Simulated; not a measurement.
**FeB (Cmcm): parallel moments on spinors**

Computed with an electronic-structure code, DFT, PBE, all-electron LAPW, scalar-relativistic.

Command: `dft run input.yaml --threads 2 --pin off --max-ram 6144MiB --backend cpu --events-out ev --progress --plain --runs-dir out`

```yaml
crystal:
  lattice:
    - [1.45245122, -3.79189529, 0.0]
    - [1.45245122, 3.79189529, 0.0]
    - [0.0, 0.0, 2.92077102]
  atoms:
    - { symbol: Fe, position: [0.85423014, 0.14576986, 0.75], spin: 1.5, spin_axis: [0.0, 0.0, 1.0] }
    - { symbol: Fe, position: [0.14576986, 0.85423014, 0.25], spin: 1.5, spin_axis: [0.0, 0.0, 1.0] }
    - { symbol: B, position: [0.56660974, 0.43339026, 0.75] }
    - { symbol: B, position: [0.43339026, 0.56660974, 0.25] }
magnetization:
  noncollinear: true
kpoints:
  mp_grid: { grid: [11, 11, 10] }
scf:
  occupations: { method: fermi_dirac, width: 0.05 }
  lower_state_search: "off"
hamiltonian:
  xc: pbe
  pseudopotentials: { kind: all_electron, lapw: { basis_error: 0.001 } }
output:
  eigenvalues: false
```

Log:

```
settings of this run that can trade accuracy for cost: output.eigenvalues: false. Do not mix this run's numbers with those of runs without the same settings; the input reference describes each key
LAPW: plane waves up to 8.932 Å⁻¹, error target 1.0e-3 eV per atom; small_component_spin mean_spin; B in spheres of 0.888 Å, 5 of its electrons in bands, Dirac shells []; Fe in spheres of 1.247 Å, 16 of its electrons in bands, Dirac shells [] (how accurate: hamiltonian.pseudopotentials.lapw.basis_error, Limitations)
Engine: dft
Pseudopotentials: kind: all_electron
Pseudopotential: Fe, LAPW, valence charge 16, lapw/all_electron/scalar/gaussian/Fe, Koelling and Harmon's equation, gaussian nucleus
Pseudopotential: B, LAPW, valence charge 5, lapw/all_electron/scalar/gaussian/B, Koelling and Harmon's equation, gaussian nucleus
Functional definition: PBE
  parameter kappa = 0.804
  parameter beta = 0.06672455060314922
  exchange = pbe_x(kappa = kappa, mu = beta*pi^2/3)
  correlation = pbe_c(beta = beta)
Crystal: 4 atoms, lattice volume = 32.173 Å³
Basis set: ecut = 303.9861430950921 eV, 379 PW (Γ), FFT grids on a1+a2, a2, a3, exchange–correlation at level 2
Bands: 52, of which v1, the nominal top of the filled ones, is band 42 counted from 1 (41 counted from 0)
Symmetry: 8 space group operations + 8 with time reversal
Moments: of one size on atoms that these operations exchange, one fixing the others by the rotation that the starting moments gave each, and all in one plane where the starting moments lie in one or along one axis (crystal.symmetry.detect: false holds none)
k-points: 216 of 1210
Non-local potential: Fe, projectors of the file, none
Non-local potential: B, projectors of the file, none
Initial density: superposition of atomic densities (chi_scale 0.1, normalization cell)
Starting moments: Σ|m| = 3 μB on 2 of 4 sites
Initial wavefunctions: plane waves of lowest kinetic energy (no species holds an atomic orbital)
Functional: x = pbe(κ = 0.804, μ = 0.2195149727645171), c = pbe(β = 0.06672455060314922)
iter 1 solved again at ethr=4.66e-3 eV; its pass at ethr=1.00e-1 eV (dr2=1.96e0 eV) is discarded
SCF iter   1: F=—  HF=-70622.772415 eV  |F-HF|=—  |Δ(HF+E_count)|=         —  Δρ=6.06e-2  dr2=1.96e0  dr2_m=1.34e-2  ethr=4.66e-3  |M|=2.93e0 ∫|m|=3.12e0 μB  β_m=1.00  ⟨swp⟩=2.0  Hψ=85018  notcnv=0
preconditioner: auto → Kerker (q_TF=auto, 2.852 Å⁻¹)  [metal: Δε(μ)=0.005 eV  Ē_g=6.851 eV  σ=0.050 eV  W_gap=0.02  n_scr=12 (ndim 8)  ℏωp=30.7 eV  f_vac=0.000  D(μ)=2.98/eV (n_scr^D=38)]
[...]
SCF converged after 12 iterations
Stability not checked: this state was not tested for a lower state beside it, because this non-collinear magnet's GGA is evaluated by the locally collinear projection, under which the energy is not smooth in the magnetisation (locally_collinear_gga; see scf.lower_state_search)
Magnetization: |M| = 3.0300 μB,  M = (+0.0000, -0.0000, +3.0300) μB
Absolute magnetization: 3.3499 μB (∫|m|)
Moment direction: held on its axis by an average over the rotations of spin about it
  site 0: m = (+0.0000, +0.0000, +1.5938) μB, |m| = 1.5938 μB  (R = 1.25 Å)
  site 1: m = (+0.0000, +0.0000, +1.5938) μB, |m| = 1.5938 μB  (R = 1.25 Å)
  site 2: m = (-0.0000, +0.0000, -0.0440) μB, |m| = 0.0440 μB  (R = 0.89 Å)
  site 3: m = (-0.0000, +0.0000, -0.0440) μB, |m| = 0.0440 μB  (R = 0.89 Å)
Free energy (F): -70622.108799 eV
Harris-Foulkes:  -70622.108799 eV  (|F-HF|=5.36e-9)
Internal energy: -70622.086397 eV  (E = F + TS)
E sigma→0 (E₀):  -70622.097598 eV
Entropy (-TS):   -0.022401 eV (-5.600 meV/atom)
Fermi energy:    18.628916 eV
--- Per-component energies (eV) ---
  E_band       = -996.274045
  E_kinetic    = 71568.954065
  E_xc         = -3269.514710
  E_electrostatic = -138921.525752  (all electrons and nuclei)
  E_smearing   = -0.022401  (= −TS)
  E_closure    = 0.000000  (closes the sum)
  E_atoms      = -70588.983353  (free atoms, spherical and without spin; not in F)
  Σ components = -70622.108799   (vs F -70622.108799, Δ=0.00e0)
  Basis errors (estimates in eV, not in F): energy 3.2e-4 per atom: plane waves 2.7e-4 (1.4e-4 summed), levels above the bands 8.6e-38, relativity 3.6e-9, radial functions 4.2e-5, core shells 3.3e-9; eigenvalues (radial functions only) 2.4e-6; not estimated: angular momenta, meshes, grids; target (lapw.basis_error) 1.0e-3; muffin-tin radii B 0.888 Å, Fe 1.247 Å
settings of this run that can trade accuracy for cost: output.eigenvalues: false. Do not mix this run's numbers with those of runs without the same settings; the input reference describes each key
```

Site moments (μB): Fe1 (0.00, 0.00, 1.59); Fe2 (0.00, 0.00, 1.59); B3 (0.00, 0.00, -0.04); B4 (0.00, 0.00, -0.04). Cell moment 3.03 μB.

The runs typed with the search for lower states off end where their start leads. The magnetic state is the one that this cell and start allow. It needn't be the compound's measured order, which may need a larger cell or be absent.

It took 6.2 min on 2 threads of Arm Neoverse V2, on a shared host, peak memory 2 GiB.
